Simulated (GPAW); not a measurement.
Crystal: CaCl2.

```
Ca Cl
1.0
     6.40524    0.00000    0.00000
     0.00000    6.40524    0.00000
     0.00000    0.00000    4.18433
Ca Cl
2 4
Direct
  0.00000 0.00000 0.00000
  0.50000 0.50000 0.50000
  0.19680 0.80320 0.50000
  0.30320 0.30320 0.00000
  0.80320 0.19680 0.50000
  0.69680 0.69680 0.00000
```

The cell comes from a database or a generator and needn't be the stable form of this composition.

| Property | Result |
| --- | --- |
| Program | GPAW 26.7.0 |
| Task | relaxation of cell and atoms |
| Functional | PBEsol |
| Potentials or basis | PAW data sets generated in the run's folder for this functional |
| Cutoff | 600 eV |
| Basis | pw |
| k mesh | 3 × 3 × 5 |
| Occupations | fermi-dirac, width 0.05 eV |
| Spin | no spin polarisation |

At the start: pressure -1.0 GPa; volume 28.61 Å³/atom.

Where does the relaxation end?

Over 6 steps the energy falls by 2.3 meV/atom and the volume is 27.88 Å³/atom (-2.6 %); space group P4_2/mnm (No. 136, to 0.05 Å).

The path:
```
step  energy change (eV)  largest force (eV/Å)  pressure (GPa)  volume (Å³)
   1              0.0000                0.0490           -1.01       171.67
   2             -0.0014                0.0438           -0.96       171.45
   3             -0.0124                0.0556           -0.07       167.40
   4             -0.0127                0.0481           -0.10       167.51
   5             -0.0134                0.0211           -0.14       167.56
   6             -0.0136                0.0016           -0.10       167.27
```

Final structure:
```
Ca Cl
1.0
     6.35243    0.00000    0.00000
     0.00000    6.35243    0.00000
     0.00000    0.00000    4.14505
Ca Cl
2 4
Direct
  0.00000 0.00000 0.00000
  0.50000 0.50000 0.50000
  0.19644 0.80356 0.50000
  0.30356 0.30356 0.00000
  0.80356 0.19644 0.50000
  0.69644 0.69644 0.00000
```

Caveat: the real-space grid changes only in steps as the cell moves.

The PBEsol cell relaxation behind this (6 atoms in its input) took 5.3 min of wall time on one thread of Arm Neoverse V1. The host was shared with other jobs, which can slow a run.
